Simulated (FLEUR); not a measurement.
# CdTe (F-43m) in FLEUR: notebook

Runs on CdTe. Level: PBE. Tasks: band structure, equation of state.

Program: FLEUR MaX-R8.1 (later development tree). These are calculated values, not measurements. Logs are shortened: lines on timing, memory, paths and dates and some standing lists are left out, and cuts for length are marked.

**Measured values to compare with.**

From a printed reference work, data compilation, for a bulk crystal of CdTe at 0 K: band gap 1.607 eV.

The runs below are set against these values where they give the same quantity.

### Step 1. The crystal as given

It takes space group F-43m (No. 216, cubic). Conventional cell: a = 6.410 Å, b = 6.410 Å, c = 6.410 Å, α = 90.00°, β = 90.00°, γ = 90.00°. Te (site symmetry -43m) has 4 Cd at 2.78 Å as nearest neighbours. Cd (site symmetry -43m) is surrounded by 4 Te at 2.78 Å.

### Step 2. Band structure, PBE

Input file inp.xml:

```xml
<?xml version="1.0" encoding="UTF-8" standalone="no"?>
<fleurInput fleurInputVersion="0.39">
   <comment>
      CdTe                                                                                                
   </comment>
   <calculationSetup>
      <cutoffs Kmax="3.5" Gmax="17.5" GmaxXC="17.5" numbands="0"/>
      <scfLoop itmax="60" minDistance="0.00001" maxIterBroyd="15" imix="Anderson" alpha="0.05" precondParam="0.0" spinf="2.0" sdNocoIR="T"/>
      <coreElectrons ctail="T" frcor="F" kcrel="0" coretail_lmax="0"/>
      <xcFunctional name="pbe" relativisticCorrections="F"/>
      <magnetism jspins="1"/>
      <soc l_soc="F" theta="0.0" phi="0.0" spav="F"/>
      <expertModes spex="0" secvar="F"/>
      <geometryOptimization l_f="F" forcealpha="1.0" forcemix="BFGS" epsdisp="0.00001" epsforce="0.00001"/>
      <ldaU l_linMix="F" mixParam="0.05" spinf="1.0"/>
   </calculationSetup>
   <cell>
      <bzIntegration valenceElectrons="42.0" mode="hist" fermiSmearingEnergy="0.00183747">
         <kPointListSelection listName="default-1"/>
         <!-- k-points included here -->
         <xi:include xmlns:xi="http://www.w3.org/2001/XInclude" href="kpts.xml"> </xi:include>
      </bzIntegration>
      <!-- symmetry operations included here -->
      <xi:include xmlns:xi="http://www.w3.org/2001/XInclude" href="sym.xml"> </xi:include>
      <bulkLattice scale="1.0">
         <bravaisMatrix>
            <row-1>    0.0000000000000000     6.0565722293429998     6.0565722293429998</row-1>
[... 31 lines left out ...]
         <lo type="SCLO" l="0" n="4" eDeriv="0"/>
         <lo type="SCLO" l="1" n="4" eDeriv="0"/>
         <lo type="SCLO" l="1" n="4" eDeriv="1"/>
         <lo type="SCLO" l="2" n="4" eDeriv="2"/>
         <lo type="SCLO" l="3" n="4" eDeriv="2"/>
      </species>
   </atomSpecies>
   <atomGroups>
      <atomGroup species="Tellurium (Te)">
         <relPos label="                   1">-1.000/4.000 -1.000/4.000 -1.000/4.000</relPos>
         <force calculate="T" relaxXYZ="TTT"/>
      </atomGroup>
      <atomGroup species="Cadmium (Cd)">
         <relPos label="                   2">.0000000000 .0000000000 .0000000000</relPos>
         <force calculate="T" relaxXYZ="TTT"/>
      </atomGroup>
   </atomGroups>
   <output dos="F" band="F" slice="F">
      <checks vchk="F" cdinf="F"/>
      <bandDOS minEnergy="-.5*Htr" maxEnergy="0.5*Htr" sigma="0.015" storeEVData="T"/>
      <vacuumDOS vacdos="F" integ="F" star="F" nstars="0" locx1="0.0" locy1="0.0" locx2="0.0" locy2="0.0" nstm="0" tworkf="0.0"/>
      <unfoldingBand unfoldBand="F" supercellX="1" supercellY="1" supercellZ="1"/>
      <plotting iplot="0" polar="F">
         <plot TwoD="T" vec1="  1.0  0.0  0.0" vec2="  0.0  1.0  0.0" vec3="  0.0  0.0  1.0" zero="  0.0  0.0  0.0" file="plot"/>
      </plotting>
      <chargeDensitySlicing numkpt="0" minEigenval="0.0" maxEigenval="0.0" nnne="0" pallst="F"/>
      <specialOutput eonly="F"/>
      <moessbauerParams electricFieldGradient="T" isomerShift="T" coreHyperfine="T" valenceHyperfine="T"/>
      <magneticCircularDichroism mcd="F" energyLo="-10.0" energyUp="0.0"/>
   </output>
  <!-- We include the file relax.xml here to enable relaxations (see documentation) -->
  <xi:include xmlns:xi="http://www.w3.org/2001/XInclude" href="relax.xml"> <xi:fallback/> </xi:include>
</fleurInput>
```

Input file crystal.txt:

```
CdTe
&input cartesian=F /
0.0000000000  3.2050000000  3.2050000000
3.2050000000  0.0000000000  3.2050000000
3.2050000000  3.2050000000  0.0000000000
1.8897261246
1.0 1.0 1.0

2
52 0.7500000000  0.7500000000  0.7500000000
48 0.0000000000  0.0000000000  0.0000000000

&kpt div1=7 div2=7 div3=7 gamma=T /
```

Input file inp.xml (bands):

```
<?xml version="1.0" encoding="UTF-8" standalone="no"?>
<fleurInput fleurInputVersion="0.39">
   <comment>
      CdTe                                                                                                
   </comment>
   <calculationSetup>
      <cutoffs Kmax="3.5" Gmax="17.5" GmaxXC="17.5" numbands="0"/>
      <scfLoop itmax="60" minDistance="0.00001" maxIterBroyd="15" imix="Anderson" alpha="0.05" precondParam="0.0" spinf="2.0" sdNocoIR="T"/>
      <coreElectrons ctail="T" frcor="F" kcrel="0" coretail_lmax="0"/>
      <xcFunctional name="pbe" relativisticCorrections="F"/>
      <magnetism jspins="1"/>
      <soc l_soc="F" theta="0.0" phi="0.0" spav="F"/>
      <expertModes spex="0" secvar="F"/>
      <geometryOptimization l_f="F" forcealpha="1.0" forcemix="BFGS" epsdisp="0.00001" epsforce="0.00001"/>
      <ldaU l_linMix="F" mixParam="0.05" spinf="1.0"/>
   </calculationSetup>
   <cell>
      <bzIntegration valenceElectrons="42.0" mode="hist" fermiSmearingEnergy="0.00183747">
         <kPointListSelection listName="path-1"/>
         <!-- k-points included here -->
         <xi:include xmlns:xi="http://www.w3.org/2001/XInclude" href="kpts.xml"> </xi:include>
      </bzIntegration>
      <!-- symmetry operations included here -->
      <xi:include xmlns:xi="http://www.w3.org/2001/XInclude" href="sym.xml"> </xi:include>
      <bulkLattice scale="1.0">
         <bravaisMatrix>
[... 32 lines left out ...]
         <lo type="SCLO" l="0" n="4" eDeriv="0"/>
         <lo type="SCLO" l="1" n="4" eDeriv="0"/>
         <lo type="SCLO" l="1" n="4" eDeriv="1"/>
         <lo type="SCLO" l="2" n="4" eDeriv="2"/>
         <lo type="SCLO" l="3" n="4" eDeriv="2"/>
      </species>
   </atomSpecies>
   <atomGroups>
      <atomGroup species="Tellurium (Te)">
         <relPos label="                   1">-1.000/4.000 -1.000/4.000 -1.000/4.000</relPos>
         <force calculate="T" relaxXYZ="TTT"/>
      </atomGroup>
      <atomGroup species="Cadmium (Cd)">
         <relPos label="                   2">.0000000000 .0000000000 .0000000000</relPos>
         <force calculate="T" relaxXYZ="TTT"/>
      </atomGroup>
   </atomGroups>
   <output dos="F" band="T" slice="F">
      <checks vchk="F" cdinf="F"/>
      <bandDOS minEnergy="-.5*Htr" maxEnergy="0.5*Htr" sigma="0.015" storeEVData="T"/>
      <vacuumDOS vacdos="F" integ="F" star="F" nstars="0" locx1="0.0" locy1="0.0" locx2="0.0" locy2="0.0" nstm="0" tworkf="0.0"/>
      <unfoldingBand unfoldBand="F" supercellX="1" supercellY="1" supercellZ="1"/>
      <plotting iplot="0" polar="F">
         <plot TwoD="T" vec1="  1.0  0.0  0.0" vec2="  0.0  1.0  0.0" vec3="  0.0  0.0  1.0" zero="  0.0  0.0  0.0" file="plot"/>
      </plotting>
      <chargeDensitySlicing numkpt="0" minEigenval="0.0" maxEigenval="0.0" nnne="0" pallst="F"/>
      <specialOutput eonly="F"/>
      <moessbauerParams electricFieldGradient="T" isomerShift="T" coreHyperfine="T" valenceHyperfine="T"/>
      <magneticCircularDichroism mcd="F" energyLo="-10.0" energyUp="0.0"/>
   </output>
  <!-- We include the file relax.xml here to enable relaxations (see documentation) -->
  <xi:include xmlns:xi="http://www.w3.org/2001/XInclude" href="relax.xml"> <xi:fallback/> </xi:include>
</fleurInput>
```

Potentials or basis: all-electron, FLAPW.

Command:

```console
inpgen -f crystal.txt -profile veryFastHighL
# inp.xml edited to the form shown
fleur_MPI
fleur_MPI   # second run, on inp.xml (bands)
```

Output:

```text
Welcome to FLEUR        (www.flapw.de)
      MaX-Release 8.1          (www.max-centre.eu)

 ========== k-point set info ==========
 Selected k-point list: default-1
 k-point list type: mesh
 7 x 7 x 7
 Number of k points: 20

 ------------Calculation Setup---------------------------
 Number of MPI-tasks      :            1
 Number of PE/node        :            1
 Number of OMP-threads    :            1
 Most efficient MPI parallelization for:
           1           2           4           5          10          20
 Additional eigenvalue parallelization possible
 Number of basis functions:          415
 Approximate size of matrices (H+S) per k-point:         0.005 GB
 --------------------------------------------------------
 Iteration:     1   Distance:       5.62793870 me/bohr^3
 Iteration:     2   Distance:       5.20716845 me/bohr^3
 Iteration:     3   Distance:       3.14283086 me/bohr^3
 Iteration:     4   Distance:       0.99639912 me/bohr^3
 Iteration:     5   Distance:       0.72918821 me/bohr^3
 Iteration:     6   Distance:       0.15402911 me/bohr^3
 Iteration:     7   Distance:       0.11108254 me/bohr^3
 Iteration:     8   Distance:       0.03918918 me/bohr^3
 Iteration:     9   Distance:       0.01011613 me/bohr^3
 Iteration:    10   Distance:       0.00460630 me/bohr^3
 Iteration:    11   Distance:       0.00043953 me/bohr^3
 Iteration:    12   Distance:       0.00040380 me/bohr^3
 Iteration:    13   Distance:       0.00004952 me/bohr^3
 Iteration:    14   Distance:       0.00003954 me/bohr^3
 Iteration:    15   Distance:       0.00001073 me/bohr^3
 Iteration:    16   Distance:       0.00000973 me/bohr^3

 ********************************************************************
 Run finished successfully
 Stop message:
   all done
 ********************************************************************
```

It took 50 s on 1 thread of Arm Neoverse V1, shared host; peak memory 0.09 GiB.

What came out:

```yaml
Free_energy: -337227.6857 eV
Band_gap_on_the_k_mesh: 0.87 eV, direct
Band_gap_along_the_path: 0.87 eV, direct
Valence_electrons_inside_the_program's_atomic_spheres: Te 19.07; Cd 18.60 (radii Te 2.3, Cd 2.56 bohr)
```

Levels at the corners of the path, in eV from the valence-band top:
| point | band 18 | band 19 | band 20 | band 21 | band 22 | band 23 | band 24 | band 25 |
| --- | --- | --- | --- | --- | --- | --- | --- | --- |
| Γ | -8.10 | 0.00 | 0.00 | 0.00 | 0.87 | 4.59 | 4.59 | 4.59 |
| X | -7.57 | -4.47 | -1.98 | -1.98 | 2.54 | 2.67 | 9.00 | 9.31 |
| W | -7.48 | -4.34 | -2.45 | -2.34 | 4.37 | 4.68 | 5.61 | 6.30 |
| K | -7.52 | -4.37 | -2.70 | -1.64 | 2.88 | 4.57 | 7.42 | 7.55 |
| Γ | -8.10 | 0.00 | 0.00 | 0.00 | 0.87 | 4.59 | 4.59 | 4.59 |
| L | -7.72 | -4.61 | -0.82 | -0.82 | 1.85 | 5.19 | 5.19 | 7.08 |
| U | -7.52 | -4.37 | -2.70 | -1.64 | 2.88 | 4.57 | 7.42 | 7.55 |
| W | -7.48 | -4.34 | -2.45 | -2.34 | 4.37 | 4.68 | 5.61 | 6.30 |
| L | -7.72 | -4.61 | -0.82 | -0.82 | 1.85 | 5.19 | 5.19 | 7.08 |
| K | -7.52 | -4.37 | -2.70 | -1.64 | 2.88 | 4.57 | 7.42 | 7.55 |
| U | -7.52 | -4.37 | -2.70 | -1.64 | 2.88 | 4.57 | 7.42 | 7.55 |
| X | -7.57 | -4.47 | -1.98 | -1.98 | 2.54 | 2.67 | 9.00 | 9.31 |

Core levels (eV from the Fermi level):
```csv
atom,levels
1 Te,"1s1/2 -31602.2, 2s1/2 -4840.3, 2p1/2 -4534.5, 2p3/2 -4260.0, 3s1/2 -959.0, 3p1/2 -833.3, 3p3/2 -782.1, 4s1/2 -158.8, 3d3/2 -560.5, 3d5/2 -549.8"
2 Cd,"1s1/2 -26506.2, 2s1/2 -3931.0, 2p1/2 -3659.2, 2p3/2 -3466.7, 3s1/2 -729.7, 3p1/2 -620.8, 3p3/2 -586.4, 3d3/2 -393.8, 3d5/2 -386.8"
```

Caveat: spin-orbit coupling is left out, which moves the levels of the heavy elements.

### Step 3. Equation of state, PBE, 30.95 Å³/atom (volume scaled by 0.94)

Changes to inp.xml since step 2:

```diff
@@ -24,3 +24,3 @@
       <xi:include xmlns:xi="http://www.w3.org/2001/XInclude" href="sym.xml"> </xi:include>
-      <bulkLattice scale="1.0">
+      <bulkLattice scale="0.9795861087">
          <bravaisMatrix>
@@ -34,3 +34,3 @@
       <species name="Tellurium (Te)" element="Te" atomicNumber="52">
-         <mtSphere radius="2.3" gridPoints="761" logIncrement="0.017"/>
+         <mtSphere radius="2.23" gridPoints="761" logIncrement="0.017"/>
          <atomicCutoffs lmax="8" lnonsphr="6"/>
@@ -51,3 +51,3 @@
       <species name="Cadmium (Cd)" element="Cd" atomicNumber="48">
-         <mtSphere radius="2.56" gridPoints="847" logIncrement="0.015"/>
+         <mtSphere radius="2.48" gridPoints="847" logIncrement="0.015"/>
          <atomicCutoffs lmax="9" lnonsphr="7"/>
```

Potentials or basis: all-electron, FLAPW.

Command:

```console
inpgen -f crystal.txt -profile veryFastHighL
# inp.xml edited to the form shown
fleur_MPI
```

Output:

```text
Welcome to FLEUR        (www.flapw.de)
      MaX-Release 8.1          (www.max-centre.eu)

 ========== k-point set info ==========
 Selected k-point list: default-1
 k-point list type: mesh
 7 x 7 x 7
 Number of k points: 20

 ------------Calculation Setup---------------------------
 Number of MPI-tasks      :            1
 Number of PE/node        :            1
 Number of OMP-threads    :            1
 Most efficient MPI parallelization for:
           1           2           4           5          10          20
 Additional eigenvalue parallelization possible
 Number of basis functions:          394
 Approximate size of matrices (H+S) per k-point:         0.005 GB
 --------------------------------------------------------
 Iteration:     1   Distance:       5.84581594 me/bohr^3
 Iteration:     2   Distance:       5.40564192 me/bohr^3
 Iteration:     3   Distance:       3.25303775 me/bohr^3
 Iteration:     4   Distance:       1.02080155 me/bohr^3
 Iteration:     5   Distance:       0.73903285 me/bohr^3
 Iteration:     6   Distance:       0.15403555 me/bohr^3
 Iteration:     7   Distance:       0.11073711 me/bohr^3
 Iteration:     8   Distance:       0.03959482 me/bohr^3
 Iteration:     9   Distance:       0.00854800 me/bohr^3
 Iteration:    10   Distance:       0.00453061 me/bohr^3
 Iteration:    11   Distance:       0.00047414 me/bohr^3
 Iteration:    12   Distance:       0.00041529 me/bohr^3
 Iteration:    13   Distance:       0.00006608 me/bohr^3
 Iteration:    14   Distance:       0.00003863 me/bohr^3
 Iteration:    15   Distance:       0.00001108 me/bohr^3
 Iteration:    16   Distance:       0.00001018 me/bohr^3
 Iteration:    17   Distance:       0.00000633 me/bohr^3

 ********************************************************************
 Run finished successfully
 Stop message:
   all done
 ********************************************************************
```

out.xml (last iteration):

```text
<iteration numberForCurrentRun="   17" overallNumber="   17">
         <energyParameters units="Htr">
            <atomicEP atomType="1" spin="1" branch="5s" branchLowest="-5.65" branchHighest="0.90" value="-0.2923174443"/>
            <atomicEP atomType="1" spin="1" branch="5p" branchLowest="-3.80" branchHighest="1.72" value="-0.0609590349"/>
            <atomicEP atomType="1" spin="1" branch="5d" branchLowest="-1.09" branchHighest="3.14" value="0.1382852643"/>
            <atomicEP atomType="1" spin="1" branch="4f" branchLowest="-9.99" branchHighest="1.75" value="0.2903896318"/>
[... 134 lines left out ...]
            </atomTypeDependentContributions>
            <tkbTimesEntropy value="0.0000000000"/>
            <freeEnergy value="-12392.8786491017"/>
            <extrapolationTo0K value="-12392.8786491017"/>
         </totalEnergy>
         <densityConvergence units="me/bohr^3">
            <chargeDensity spin="1" distance="0.0000063318"/>
         </densityConvergence>
      </iteration>
```

Run time: 44 s. Hardware: 1 thread of Arm Neoverse V1, shared host; peak memory 0.09 GiB.

What came out:

```
Free energy                                           : -337227.4076 eV
Band gap on the k mesh                                : 1.06 eV, direct
Valence electrons inside the program's atomic spheres : Te 18.85; Cd 18.48 (radii Te 2.23, Cd 2.48 bohr)
```

Caveat: the plane-wave cutoff is short for the semicore states, which can make moduli rough; spin-orbit coupling is left out, which moves the levels of the heavy elements.

### Step 4. Equation of state, PBE, 31.60 Å³/atom (volume scaled by 0.96)

Changes to inp.xml since step 3:

```diff
@@ -24,3 +24,3 @@
       <xi:include xmlns:xi="http://www.w3.org/2001/XInclude" href="sym.xml"> </xi:include>
-      <bulkLattice scale="0.9795861087">
+      <bulkLattice scale="0.9864848297">
          <bravaisMatrix>
```

Command:

```console
inpgen -f crystal.txt -profile veryFastHighL
# inp.xml edited to the form shown
fleur_MPI
```

Wall time 42 s (1 thread of Arm Neoverse V1, shared host); peak memory 0.09 GiB.

Results (log left out):

- Free energy: -337227.4678 eV
- Band gap on the k mesh: 0.99 eV, direct
- Valence electrons inside the program's atomic spheres: Te 18.84; Cd 18.46 (radii Te 2.23, Cd 2.48 bohr)

Caveat: the plane-wave cutoff is short for the semicore states, which can make moduli rough; spin-orbit coupling is left out, which moves the levels of the heavy elements.

### Step 5. Equation of state, PBE, 32.92 Å³/atom

Changes to inp.xml since step 4:

```diff
@@ -24,3 +24,3 @@
       <xi:include xmlns:xi="http://www.w3.org/2001/XInclude" href="sym.xml"> </xi:include>
-      <bulkLattice scale="0.9864848297">
+      <bulkLattice scale="1.0000000000">
          <bravaisMatrix>
```

Command:

```console
inpgen -f crystal.txt -profile veryFastHighL
# inp.xml edited to the form shown
fleur_MPI
```

Run time: 41 s. Hardware: 1 thread of Arm Neoverse V1, shared host; peak memory 0.09 GiB.

Results (log left out):

* Free energy: -337227.5530 eV
* Band gap on the k mesh: 0.87 eV, direct
* Valence electrons inside the program's atomic spheres: Te 18.82; Cd 18.42 (radii Te 2.23, Cd 2.48 bohr)

Caveat: the plane-wave cutoff is short for the semicore states, which can make moduli rough; spin-orbit coupling is left out, which moves the levels of the heavy elements.

### Step 6. Equation of state, PBE, 34.24 Å³/atom (volume scaled by 1.04)

Changes to inp.xml since step 5:

```diff
@@ -24,3 +24,3 @@
       <xi:include xmlns:xi="http://www.w3.org/2001/XInclude" href="sym.xml"> </xi:include>
-      <bulkLattice scale="1.0000000000">
+      <bulkLattice scale="1.0131594038">
          <bravaisMatrix>
```

Potentials or basis: all-electron, FLAPW.

Command:

```console
inpgen -f crystal.txt -profile veryFastHighL
# inp.xml edited to the form shown
fleur_MPI
```

Wall time 44 s (1 thread of Arm Neoverse V1, shared host); peak memory 0.1 GiB.

Results (log left out):

```
Free energy                                           : -337227.6021 eV
Band gap on the k mesh                                : 0.75 eV, direct
Valence electrons inside the program's atomic spheres : Te 18.81; Cd 18.39 (radii Te 2.23, Cd 2.48 bohr)
```

Caveat: the plane-wave cutoff is short for the semicore states, which can make moduli rough; spin-orbit coupling is left out, which moves the levels of the heavy elements.

### Step 7. Equation of state, PBE, 34.90 Å³/atom (volume scaled by 1.06)

Changes to inp.xml since step 6:

```diff
@@ -24,3 +24,3 @@
       <xi:include xmlns:xi="http://www.w3.org/2001/XInclude" href="sym.xml"> </xi:include>
-      <bulkLattice scale="1.0131594038">
+      <bulkLattice scale="1.0196128224">
          <bravaisMatrix>
```

Command:

```console
inpgen -f crystal.txt -profile veryFastHighL
# inp.xml edited to the form shown
fleur_MPI
```

It took 45 s on 1 thread of Arm Neoverse V1, shared host; peak memory 0.1 GiB.

It converged, with:

| Quantity | Value |
| --- | --- |
| Free energy | -337227.6172 eV |
| Band gap on the k mesh | 0.69 eV, direct |
| Valence electrons inside the program's atomic spheres | Te 18.80; Cd 18.37 (radii Te 2.23, Cd 2.48 bohr) |

Caveat: the plane-wave cutoff is short for the semicore states, which can make moduli rough; spin-orbit coupling is left out, which moves the levels of the heavy elements.

### Step 8. Equation of state, PBE

No new run: the results of the series are fitted here.

Results:

- Equilibrium volume: 37.24 Å³/atom (rough: see the caveat)
- Bulk modulus: 14.9 GPa (rough)

Energy against volume, from the lowest point:
| volume (Å³/atom) | energy (meV/atom) |
| --- | --- |
| 30.947 | 104.81 |
| 31.605 | 74.74 |
| 32.922 | 32.14 |
| 34.239 | 7.57 |
| 34.897 | 0.00 |

Caveat: the fit is doubtful: noisy points or a state that changes with volume; the minimum lies near or beyond the end of the volumes run; the plane-wave cutoff is short for the semicore states, which can make moduli rough. Spin-orbit coupling is left out, which matters for the levels of Te.

### Step 9. Against experiment

Step 2. A measured gap of CdTe is 1.607 eV (0 K; a printed reference work, data compilation); the calculated 0.87 eV misses it by -0.74 eV. Spin-orbit coupling on Cd, Te is left out. The value is that of PBE, without temperature or zero-point motion. Semilocal functionals fall short of measured gaps as a rule.
